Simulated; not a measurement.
**Which way does GeS + MgSe ⇌ GeSe + MgS run?**

Plane-wave DFT with scalar-relativistic PAW potentials, cutoff 420 eV, Γ-centred meshes chosen by cell and gap, Gaussian smearing with energies taken to zero width. Every cell was relaxed (cell and atoms) in a run of its own, within the symmetry of its start. Functional: PBE.

Total energies hold large constants for each element; a whole number of eV per atom of each element is taken off below, which cancels in a balanced reaction.

| compound | lowest structure computed | structures tried | V (Å³/atom) | gap on mesh (eV) | E (eV per formula unit, common shift removed) |
| --- | --- | --- | --- | --- | --- |
| GeS | Pnma | 7 | 22.03 | 1.24 | -0.5819 |
| MgSe | P6_3mc | 5 | 26.92 | 2.56 | -2.4025 |
| GeSe | R3m | 5 | 23.74 | 0.50 | -0.5247 |
| MgS | Fm-3m | 3 | 17.88 | 2.76 | -2.7488 |

Q: Work out the reaction energy at 0 K.

A: ΔE = E(GeSe) + E(MgS) − E(GeS) − E(MgSe) = -0.289 eV, or -28 kJ per mole of reaction (-72 meV/atom). The right side is lower: Ge takes Se and Mg takes S. All four are computed as solids; where they are solids at ordinary conditions entropy changes little. A lower structure that wasn't tried would shift the value, and mixed crystals may lie lower than either side. This functional puts MgSe lowest in P6_3mc, which isn't its usual phase at room temperature. This functional puts GeSe lowest in R3m, which isn't its usual phase at room temperature.

Each cell of GeS holds layers, and where no dispersion correction was added their binding is poorly described.

Time and hardware: 4 timed runs behind this (PBE cell relaxation; inputs of 2 to 8 atoms) needed 1.4 to 67 s of wall time each, on 1 to 4 threads of various Arm Neoverse and Intel Xeon processors. Launch command of the longest: `dft run input.yaml --threads 4 --pin off --max-ram 8192MiB --backend cpu --events-out ev --progress --plain --runs-dir out`. The hosts were shared, and the program was a development build.
